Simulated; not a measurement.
Input file:

```yaml
crystal:
  lattice:
    - [4.3016113657, 0.0, 0.0435855303]
    - [0.0, 4.7391584465, 0.0]
    - [0.0606408166, 0.0, 6.4911069825]
  atoms:
    - { symbol: Na, position: [0.0013380912, 0.0, -0.0047246763] }
    - { symbol: Sb, position: [0.5151346398, 0.5, 0.491930043] }
    - { symbol: Te, position: [-0.0115070488, 0.0, 0.5047210097] }
    - { symbol: Te, position: [0.4950343178, 0.5, 0.0080736236] }
basis:
  ecutwfc: 420
kpoints:
  mp_grid: { grid: [8, 8, 6] }
hamiltonian:
  xc: pbe
scf:
  occupations: { method: gaussian, width: 0.1 }
output:
  forces: true
  stress: true
  eigenvalues: true
```

It can be run as
```bash
dft run input.yaml --threads 1 --pin off --backend cpu --events-out ev --progress --plain --runs-dir out  # memory cap (--max-ram) not shown
```

Level of theory: DFT PBE, scalar-relativistic, plane waves, PAW.

From the run's log, abridged (final results; tables in files aren't shown):

```
SCF 1 converged in 7 iterations: F = -21932.166411 eV  dr2 = 7.43e-9
SCF converged after 7 iterations
Free energy (F): -21932.166411 eV
Harris-Foulkes:  -21932.166411 eV  (|F-HF|=4.49e-9)
Internal energy: -21932.158455 eV  (E = F + TS)
E sigma→0 (E₀):  -21932.162433 eV
Entropy (-TS):   -0.007956 eV (-1.989 meV/atom)
Fermi energy:    6.358535 eV
--- Per-component energies (eV) ---
  E_band       = -982.494535
  E_kinetic    = 684.516280
  E_local      = -5703.042025  (includes V_loc(G=0)·N_el)
  E_nonlocal   = -144.233922
  E_hartree    = 2912.326101
  E_xc         = -424.128778
  E_vxc        = -351.991002  (∫ρ·V_xc dr)
  E_paw        = -14162.095266  (= ΣΔE_a)
  E_vpaw       = -1292.395639  (= ΣTr[D̂ρ^β])
  E_aug_tail   = -0.000410  (compensation charges beyond the density's cutoff)
  E_ewald      = -5095.500434
  E_smearing   = -0.007956  (= −TS)
--- Forces (eV/Å), atoms counted from 1 ---
  atom   1  Na    -0.02971675     0.00000000     0.08318324
  atom   2  Sb     0.12021029     0.00000000    -0.54960052
  atom   3  Te    -0.12289635     0.00000000    -0.02132445
  atom   4  Te     0.03239040     0.00000000     0.48771225
--- Stress (GPa, compression-positive) ---
       -1.337732       0.000000      -0.284951
        0.000000      -2.138085       0.000000
       -0.284951       0.000000      -3.214882
  P = ⅓ Tr σ = -2.2302 GPa (-22.302 kbar)
--- Band table (eV; the first three rows and the last of 130) ---
  k-point 0: bands = ["-44.8916", "-30.1873", "-30.1869", "-30.0363", "-30.0164", "-29.9784", "-29.4591", "-29.4284", "-29.3857", "-29.2763", "-29.2669", "-23.0737", "-23.0683", "-23.0511", "-23.0404", "-23.0386", "-16.8230", "-16.8075", "-16.8046", "-5.4460", "-3.4920", "-0.8198", "2.2987", "2.9789", "3.9616", "5.7617", "5.9783", "6.5598", "9.1168", "9.5932", "9.8025", "10.0146", "10.1316", "11.7919"]
  k-point 1: bands = ["-44.8916", "-30.1873", "-30.1869", "-30.0363", "-30.0164", "-29.9784", "-29.4590", "-29.4284", "-29.3857", "-29.2763", "-29.2669", "-23.0737", "-23.0683", "-23.0511", "-23.0404", "-23.0387", "-16.8230", "-16.8075", "-16.8046", "-5.4140", "-3.5470", "-0.9221", "2.6543", "2.9988", "3.9827", "5.6773", "5.9068", "6.5020", "9.1087", "9.2838", "9.7837", "9.8640", "10.0985", "12.0934"]
  k-point 2: bands = ["-44.8916", "-30.1873", "-30.1869", "-30.0363", "-30.0164", "-29.9784", "-29.4590", "-29.4284", "-29.3857", "-29.2763", "-29.2669", "-23.0737", "-23.0683", "-23.0511", "-23.0405", "-23.0388", "-16.8230", "-16.8075", "-16.8046", "-5.3439", "-3.6655", "-1.0829", "3.0405", "3.4541", "4.0268", "5.5447", "5.7676", "6.3862", "7.8696", "9.1094", "9.7574", "10.1043", "10.6748", "11.8103"]
  k-point 129: bands = ["-44.8915", "-30.1873", "-30.1860", "-30.0364", "-30.0167", "-29.9778", "-29.4584", "-29.4287", "-29.3857", "-29.2766", "-29.2657", "-23.0711", "-23.0705", "-23.0513", "-23.0411", "-23.0367", "-16.8226", "-16.8120", "-16.8057", "-3.9246", "-3.3623", "-2.5123", "1.8890", "1.9042", "4.4128", "4.7315", "4.8715", "5.9288", "6.5783", "10.6023", "10.8285", "11.4178", "11.9901", "12.0338"]
```

The calculation finished and met its thresholds.

Timing: the PBE single point behind this (4 atoms in its input) needed 57 s (wall time) on one thread (processor not recorded). The program was a development build.
